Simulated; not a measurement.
All numbers below come from DFT PBE, scalar-relativistic, plane waves, PAW. Settings: cutoff 420 eV, Γ-centred meshes spaced at most about 0.3 Å⁻¹, and about 0.25 Å⁻¹ or finer for metals (2π included), Gaussian smearing. No spin polarisation.

Temperature and zero-point effects are left out.

Two forms of Nb2C were relaxed alike.

1.

Space group Pmmm (No. 47). a = 3.089 Å, b = 3.276 Å, c = 8.220 Å, α = 90.00°, β = 90.00°, γ = 90.00°
```json
{"atom": "Nb", "site": "2q", "symmetry": "mm2", "x": "0.0000", "y": "0.0000", "z": "0.2761"}
{"atom": "Nb", "site": "1e", "symmetry": "mmm", "x": "0.0000", "y": "0.5000", "z": "0.0000"}
{"atom": "Nb", "site": "1h", "symmetry": "mmm", "x": "0.5000", "y": "0.5000", "z": "0.5000"}
{"atom": "C", "site": "2t", "symmetry": "mm2", "x": "0.5000", "y": "0.5000", "z": "0.2126"}
```

2.

Space group P-3m1 (No. 164). a = 3.137 Å, b = 3.137 Å, c = 4.988 Å, α = 90.00°, β = 90.00°, γ = 120.00°
```
atom  site  symmetry       x       y       z
  Nb    2d       3m.  0.6667  0.3333  0.7504
   C    1a      -3m.  0.0000  0.0000  0.0000
```

Task: Which form is favoured at zero pressure, and by what margin per atom?

Result: Cell 2 is lower, by 0.31 eV/atom. Cell 1 has space group Pmmm (No. 47), 13.9 Å³/atom and no gap on its mesh; cell 2 has the anti-cadmium iodide type, space group P-3m1 (No. 164), 14.2 Å³/atom and no gap. Counting C atoms around Nb (those within 1.25 times the shortest such distance or 1.15 times the sum of covalent radii; a slash parts the counts of unlike sites), cell 1 has Nb 2/4 and cell 2 has Nb 3. Origin: cell 1, invented, then shaken at random and relaxed again; cell 2, reached from a Materials Project cell. The lowest form computed isn't among them: it has space group Pnma (No. 62), 14.1 Å³/atom, is reached from a Materials Project cell and lies 16 meV/atom below the best shown.

Cells relaxed within their symmetry can be saddle points. Some types were kept out of the candidates beforehand, so the set may lack a known form.
